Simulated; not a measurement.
Structure: a 9-atom cell of SiO2 from a published structure, at its r2SCAN minimum. It is trigonal, P3_221 (No. 154); a = 4.920 Å, c = 5.415 Å in the conventional setting, 12.61 Å³ an atom. Si is surrounded by 4 O at 1.61–1.62 Å; O is surrounded by 2 Si at 1.61–1.62 Å.

The questions ask for values computed with an electronic-structure code on this geometry. No spin polarisation; the structure comes from an open crystallographic database, the properties from the calculation.

**Question.** Is there a gap with LDA, and of what kind?

**Answer.** With LDA the valence top lies at K and the conduction bottom at Γ, 5.70 eV higher; the smallest vertical gap, at Γ–A (0.10 of the way from Γ), is 6.00 eV.

**Question.** Estimate the gap with PBE on 6×6×6.

**Answer.** PBE gives an indirect gap of 5.95 eV, from K to Γ; the least direct gap is 6.23 eV at Γ–A (0.10 of the way from Γ). The gap differs by +0.25 eV from LDA's.

**Question.** How does the gap change from LDA to r2SCAN (6×6×6)?

**Answer.** The r2SCAN gap is indirect, 6.60 eV (K to Γ), below the direct gap of 6.89 eV at Γ–A (0.10 of the way from Γ). The gap differs by +0.90 eV from LDA's.

**Question.** Estimate the gap with HSE06 on 6×6×4.

**Answer.** With HSE06 the valence top lies at K and the conduction bottom at Γ, 7.78 eV higher; the smallest vertical gap, at Γ–A (0.10 of the way from Γ), is 8.08 eV. The gap differs by +2.08 eV from LDA's.

**Question.** How does the gap change from LDA to LC-ωPBE (6×6×4)?

**Answer.** LC-ωPBE gives an indirect gap of 13.56 eV, from K to Γ; the least direct gap is 13.93 eV at Γ. The gap differs by +7.86 eV from LDA's.

**Question.** Order these levels by the gap that they give, smallest first.
A. LC-ωPBE
B. PBE0
C. DDH-PBE0
D. r2SCAN
E. LDA
F. HSE06
G. PBE

**Answer.** E (5.70 eV), G (5.95 eV), D (6.60 eV), F (7.78 eV), B (8.55 eV), C (10.18 eV), A (13.56 eV).

**Question.** Roughly how does the cost of the PBE0 run (6×6×4) compare with r2SCAN's (6×6×6)?

**Answer.** About 19 times as much (6 core-minutes against 19 core-seconds, on 4 threads of Intel(R) Xeon(R) Platinum 8488C (Sapphire Rapids), with other jobs on the host).

The meshes of the hybrids are coarse, so their gaps aren't converged to the digits shown.
